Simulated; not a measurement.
**Be-9 NMR of the central transition in BeH₄NF₃**

Cell: a Materials Project structure (computed, not necessarily an observed phase), taken as it stands.

Space group P2_12_12_1 (No. 19); a = 4.3714, b = 6.0178, c = 13.9582 Å.

```
site  Wyckoff  site symmetry       x       y       z
  Be       4a              1  0.5915  0.5286  0.6184
  H5       4a              1  0.0051  0.0566  0.7164
  H9       4a              1  0.2105  0.9516  0.6246
 H13       4a              1  0.8203  0.9478  0.6230
 H17       4a              1  0.0075  0.1974  0.6121
   N       4a              1  0.0125  0.0378  0.6433
 F25       4a              1  0.8673  0.4486  0.5669
 F29       4a              1  0.4323  0.3803  0.6853
 F33       4a              1  0.5133  0.7688  0.6084
```

One atom of each set is listed.

Level of theory: DFT, PBE, plane waves and PAW, scalar-relativistic, 420 eV cutoff, Γ-centred 6×4×2 k-points, Fermi–Dirac smearing 0.02 eV.

Be-9 has I = 3/2 and Q = 52.88 mb (Pyykkö 2018); at 35.2 T its Larmor frequency is ν₀ = 210.6 MHz. Only the quadrupole interaction is simulated: positions count from each site's isotropic chemical shift, and J coupling is left out, as are shift anisotropy and dipolar coupling, which fast spinning averages.

**Question.** Simulate the second-order pattern (fast magic-angle spinning, Gaussian broadening 0.03 kHz) of site Be (3 F at 1.47–1.49 Å).

**Answer.** The calculation gives C_Q = 1.51 MHz and η = 0.16, so ν_Q = 0.753 MHz and the centre of gravity lies at -1.29 ppm (-0.271 kHz).

(offset (kHz), height): (-0.7051, 0), (-0.6834, 2), (-0.6616, 6), (-0.6399, 7), (-0.6182, 7), (-0.5965, 8), (-0.5747, 8), (-0.5530, 8), (-0.5313, 8), (-0.5096, 8), (-0.4878, 9), (-0.4661, 16), (-0.4444, 41), (-0.4226, 67), (-0.4009, 88), (-0.3792, 77), (-0.3575, 62), (-0.3357, 56), (-0.3140, 53), (-0.2923, 52), (-0.2706, 52), (-0.2488, 53), (-0.2271, 55), (-0.2054, 58), (-0.1837, 63), (-0.1619, 74), (-0.1402, 97), (-0.1185, 100), (-0.0967, 77), (-0.0750, 46), (-0.0533, 9), (-0.0316, 0)

At Be V_zz stands upright on the plane through its three neighbours (within 1°).

The largest force is 0.4 eV/Å, so the atoms aren't at the calculated equilibrium and relaxing them would move these values.

Run time: the run behind this (36 atoms in its input) took 2.1 min of wall time on one thread of Arm Neoverse V1. The command was `dft run input.yaml --threads 1 --pin off --max-ram 2560MiB --backend cpu --events-out ev --progress --plain --runs-dir out`. The host was shared, so the time is rough. The program was a development build.
